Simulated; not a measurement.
YN under changes of volume

One of the cells (18.567 Å³/atom); the others are scaled copies at fixed shape and fractional positions:

```xyz
2
Lattice="0.0000 2.6480 2.6480 2.6480 0.0000 2.6480 2.6480 2.6480 0.0000" Properties=species:S:1:pos:R:3 pbc="T T T"
Y     0.0000    0.0000    0.0000
N     1.3240    1.3240    1.3240
```

The cell comes from a database or a generator and needn't be the stable form of this composition.

| Quantity | Value |
| --- | --- |
| Program | unnamed code |
| Functional | r2SCAN |
| Potentials or basis | built-in PAW |
| Cutoff | 500 eV (not typed: the program's choice for these potentials) |
| k mesh | 9 × 9 × 9 |
| Occupations | fermi-dirac, width 0.05 eV |
| Spin | no spin polarisation |

```csv
volume (Å³/atom),energy over the lowest point (meV/atom),pressure (GPa),gap on the mesh (eV)
17.453,?,?,?
17.825,4.04,3.0,2.64
18.196,0.00,0.5,2.59
18.567,1.66,-1.9,2.53
18.939,8.48,-4.0,2.48
19.310,19.99,-5.9,2.42
19.681,35.74,-7.7,2.37
```

**Question.** What does the run at 17.453 Å³/atom give?

**Answer.** Energy over the lowest point 14.34 meV/atom; pressure 5.9 GPa; gap on the mesh 2.70 eV.

Worked out: A Birch-Murnaghan fit of order 3 (a polynomial in V^(-2/3)) to the other rows has its minimum at 18.27 Å³/atom with B0 = V·E''(V) = 118 GPa and B' = 3.8. It gives 14.38 meV/atom at 17.453 Å³/atom, against the run's 14.34, and -dE/dV = 5.9 GPa, against 5.9. A straight line through the other rows of the gap, of slope -2.75 eV per unit of ln V, extrapolates to 2.70 eV, against the run's 2.70.

Energies are extrapolated to zero smearing.

Caveats: odd divisions of the mesh miss points on the zone boundary, where band edges often lie, so the gap on the mesh can be too wide; the PAW data sets come from PBE, with cores solved anew for the run's functional, which leaves a small shift of forces and pressure.

A mesh can miss the band edges. Spin-orbit coupling on Y is left out.

Time and hardware: 7 timed runs behind this (r2SCAN single point; inputs of 2 atoms) took 2.1 to 2.7 s of wall time each (median 2.1 s), on 2 threads of Arm Neoverse V1. Launch command: `dft run input.yaml --threads 2 --pin off --max-ram 5632MiB --backend cpu --events-out ev --progress --plain --runs-dir out`. The hosts were shared, and the program was a development build.
